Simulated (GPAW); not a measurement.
**MgS: relaxation of cell and atoms with PBEsol**

MgS:

```
S Mg
1.0
     0.00000    2.83312    2.83312
     2.83312    0.00000    2.83312
     2.83312    2.83312    0.00000
S Mg
1 1
Direct
  0.25000 0.25000 0.25000
  0.00000 0.00000 0.00000
```

The cell comes from a database or a generator and needn't be the stable form of this composition.

- Program: GPAW 26.7.0
- Task: relaxation of cell and atoms
- Functional: PBEsol
- Potentials or basis: PAW data sets generated in the run's folder for this functional
- Cutoff: 800 eV
- Basis: pw
- k mesh: 8 × 8 × 8
- Occupations: fermi-dirac, width 0.05 eV
- Spin: no spin polarisation
- Target pressure: 2 GPa
- Maxiter: 150
- Optimizer: BFGS
- Fmax: 0.02 eV/Å
- Max steps: 60
- Target pressure: 2 GPa
- Convergence: density=1e-05 forces=0.0001

| Property | Result |
| --- | --- |
| Relaxed volume | 21.85 Å³/atom |
| Relaxed cell | a = 3.953 Å, b = 3.953 Å, c = 3.953 Å, α = 60.00°, β = 60.00°, γ = 60.00° |
| Space group after relaxing (to 0.05 Å) | F-43m (No. 216) |
| Energy change on relaxing (the enthalpy is what falls) | +4.7 meV/atom |
| Ionic steps | 3 |
| Pressure after relaxing | 2.1 GPa |
| Band gap on the k mesh | 3.48 eV, direct |

Step by step:
```csv
step,energy change (eV),largest force (eV/Å),pressure (GPa),volume (Å³)
1,0.0000,0.0000,-0.37,45.48
2,-0.0003,0.0000,0.04,45.15
3,0.0094,0.0000,2.08,43.69
```

Final structure:
```cif
data_structure
_symmetry_space_group_name_H-M 'P 1'
_symmetry_Int_Tables_number 1
_cell_length_a 3.9535
_cell_length_b 3.9535
_cell_length_c 3.9535
_cell_angle_alpha 60.000
_cell_angle_beta 60.000
_cell_angle_gamma 60.000
_cell_volume 43.69
loop_
_atom_site_label
_atom_site_type_symbol
_atom_site_fract_x
_atom_site_fract_y
_atom_site_fract_z
_atom_site_occupancy
S1 S 0.25000 0.25000 0.25000 1
Mg1 Mg 0.00000 0.00000 0.00000 1
```

Levels at points of the mesh, in eV from the valence-band top:
| k point | band 6 | band 7 | band 8 | band 9 | band 10 | band 11 |
| --- | --- | --- | --- | --- | --- | --- |
| (0.00, 0.00, 0.00) | 0.00 | 0.00 | 0.00 | 3.48 | 7.93 | 7.93 |
| (0.50, 0.50, 0.00) | -2.96 | -1.09 | -1.09 | 3.67 | 5.58 | 11.40 |
| (0.50, 0.50, 0.50) | -3.31 | -0.34 | -0.34 | 5.12 | 7.56 | 7.56 |

Run time: 62 s on 1 thread of Arm Neoverse V1 (shared host), peak memory 0.21 GiB.

Caveat: the real-space grid changes only in steps as the cell moves. A k mesh can miss the band edges.
